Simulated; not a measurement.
YSi₂Ru₂ single point

The input, for the program (plane waves, PAW):

```yaml
crystal:
  lattice:
    - [0.0, 4.125776, 0.0]
    - [4.125776, 0.0, 0.0]
    - [2.062888, 2.062888, -4.734213]
  atoms:
    - { symbol: "Y", position: [0.0, 0.0, 0.0] }
    - { symbol: Ru, position: [0.75, 0.25, 0.5] }
    - { symbol: Ru, position: [0.25, 0.75, 0.5] }
    - { symbol: Si, position: [0.375, 0.375, 0.25] }
    - { symbol: Si, position: [0.625, 0.625, 0.75] }
  symmetry: { tolerance: 0.0003 }
kpoints:
  mp_grid: { grid: [9, 9, 9], shift: [0, 0, 0] }
  band_path:
    path:
      - [0.0, 0.0, 0.0]
      - [0.5, 0.5, 0.5]
      - [0.5, 0.5, 0.25]
      - [0.0, 0.5, 0.0]
      - [0.0, 0.0, 0.0]
      - [0.0, 0.0, -0.5]
      - [0.0, 0.40506514, -0.29746743]
      - [0.0, 0.59493486, 0.29746743]
      - [0.0, 0.0, 0.0]
      - [0.5, 0.5, 0.5]
      - [0.40506514, 0.59493486, 0.5]
    npoints: 6
magnetization:
  spin_polarized: false
scf:
  occupations: { method: fermi_dirac }
  lower_state_search: "off"
  max_iter: 200
hamiltonian:
  pseudopotentials: { kind: paw }
  xc: pbe
basis:
  ecutwfc: 420
  fft_grid_basis: typed
output:
  forces: true
  stress: true
  eigenvalues: true
  bader: true
  populations: true
  elf: true
  write_potential: true
  volumetric_format: npy
  dos:
    e_range: [-12, 8]
    de: 0.05
    projected: { site_lists: { Ru: [Ru], Si: [Si], "Y": ["Y"] } }
checkpoint:
  read: saved_state
```

The run starts from an earlier solution of this cell. 

Parts of the output:

```
Pseudopotentials: kind: paw
Pseudopotential: Y, paw, valence charge 11, recommended cutoff 420 eV (normal), Y.paw
Pseudopotential: Ru, paw, valence charge 16, recommended cutoff 420 eV (normal), Ru.paw
Pseudopotential: Si, paw, valence charge 4, recommended cutoff 420 eV (normal), Si.paw
Functional definition: PBE
  exchange = pbe_x(kappa = kappa, mu = beta*pi^2/3)
  correlation = pbe_c(beta = beta)
Crystal: 5 atoms, lattice volume = 80.586 Å³
Basis set: ecut = 420 eV, 1587 PW (Γ), exchange–correlation on 60×60×80 points (8 copies of the dense FFT grid, shifted against one another)
Bands: 31, of which v1, the nominal top of the filled ones, is band 26 counted from 1 (25 counted from 0)
Symmetry: 16 space group operations
Space group: I4/mmm (ITA 139), of the structure as read, at distance tolerance 1.3e-3 Å
k-points: 75 of 729
Initial density: read from a saved state, or passed on in memory by an earlier SCF of this step, an earlier step, the calling program or the single point that the run made first
Functional: x = pbe(κ = 0.804, μ = 0.2195), c = pbe(β = 0.0667)
SCF iter   1: F=—  Δρ=1.14e-3  dr2=1.93e-3
SCF iter   2: F=—  Δρ=5.06e-4  dr2=3.99e-4
SCF iter   3: F=—  Δρ=1.17e-4  dr2=2.41e-5
SCF iter   4: F=—  Δρ=3.04e-5  dr2=6.07e-7
SCF iter   5: F=-16882.1132 eV  Δρ=6.48e-6  dr2=3.43e-8
SCF iter   6: F=-16882.1132 eV  Δρ=1.45e-6  dr2=2.62e-9
Free energy (F): -16882.1132 eV
Harris-Foulkes:  -16882.1132 eV  (|F-HF|=6.91e-10)
Internal energy: -16882.0227 eV  (E = F + TS)
E sigma→0 (E₀):  -16882.0680 eV
Entropy (-TS):   -0.0904 eV (-18.089 meV/atom)
Fermi energy:    15.1185 eV
--- Per-component energies (eV) ---
  E_band       = -330.3092
  E_kinetic    = 1428.8213
  E_local      = -4505.4934  (includes V_loc(G=0)·N_el)
  E_nonlocal   = 788.9092
  E_hartree    = 1620.2106
  E_xc         = -671.1520
  E_vxc        = -779.4689  (∫ρ·V_xc dr)
  E_paw        = -10773.7661  (= ΣΔE_a)
  E_vpaw       = -503.4977  (= ΣTr[D̂ρ^β])
  E_aug_tail   = -0.0003  (compensation charges beyond the density's cutoff)
  E_ewald      = -4769.5519
  E_smearing   = -0.0904  (= −TS)
--- Forces (eV/Å), atoms counted from 1 ---
  atom   1  Y      0.0000     0.0000     0.0000
  atom   2  Ru     0.0000     0.0000     0.0000
  atom   3  Ru     0.0000     0.0000     0.0000
  atom   4  Si     0.0000     0.0000    -0.8406
  atom   5  Si     0.0000     0.0000     0.8406
--- Stress (GPa, compression-positive) ---
        4.4147       0.0000       0.0000
        0.0000       4.4147       0.0000
        0.0000       0.0000       6.5793
  P = ⅓ Tr σ = 5.1362 GPa (51.362 kbar)
--- Löwdin populations: 5 sites ---
  site symbol       q [e]
     0      Y     10.4824
     1     Ru     16.0082
     2     Ru     16.0082
     3     Si      4.0745
     4     Si      4.0745
  spilling = 0.0069 (of n_electrons = 51.0000)
--- Bader charges: 5 sites ---
  site symbol  charge [e]  shift [e]
     0      Y      1.6934     0.0000
     1     Ru     -1.0030     0.0074
     2     Ru     -1.0030     0.0074
     3     Si      0.1563     0.0074
     4     Si      0.1564     0.0074
```

Origin: a database entry at a rescaled volume.

Cost: the run behind this (5 atoms in its input) took 66 s of wall time on one thread (processor not recorded). The program was a development build.
